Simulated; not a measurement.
**What DFT gives for ZrCo₃B₂**

```
Zr Co B
1.0
     2.43911    4.22465    0.00000
    -2.43911    4.22465    0.00000
     0.00000    0.00000    3.05252
Zr Co B
1 3 2
Direct
  0.00000 0.00000 0.00000
  0.50000 0.50000 0.50000
  0.50000 0.00000 0.50000
  0.00000 0.50000 0.50000
  0.33330 0.33340 0.00000
  0.66660 0.66670 0.00000
```

Method: PBE, no spin polarisation; PAW, plane waves to 420 eV, 8×8×11 Γ-centred mesh, fermi-dirac occupations (width 0.1 eV), atoms fixed.

**Question.** Metal or insulator?

**Answer.** It is a metal, with about 3.1 states/eV a cell as the mean within 0.25 eV of the Fermi level, mostly Co d (62 %) and Zr d (21 %).

**Question.** Which element gives electrons and which takes them?

**Answer.** Bader charges in e: Zr +1.61, Co -0.25, B -0.44. In the mean Zr gives up most and B takes most.

**Question.** What is the formation energy?

**Answer.** -0.57 eV an atom against the elements' usual phases (free molecules for gases, crystals otherwise, with no correction for O₂ or N₂), so it is bound against them; other compounds may still compete. Relaxing would lower it.

**Question.** What does the stress say?

**Answer.** The pressure is -3.1 GPa (compression positive), so with the atoms held at these fractions the cell would first shrink. The principal stresses -3.7, -2.7, -2.7 GPa differ, so its shape would change too.

Origin: a database entry at a rescaled volume. Caveats: no spin polarisation, so a magnetic state may lie lower.

Cost: the run behind this (6 atoms in its input) took 63 s of wall time on one thread (processor not recorded). The program was a development build.
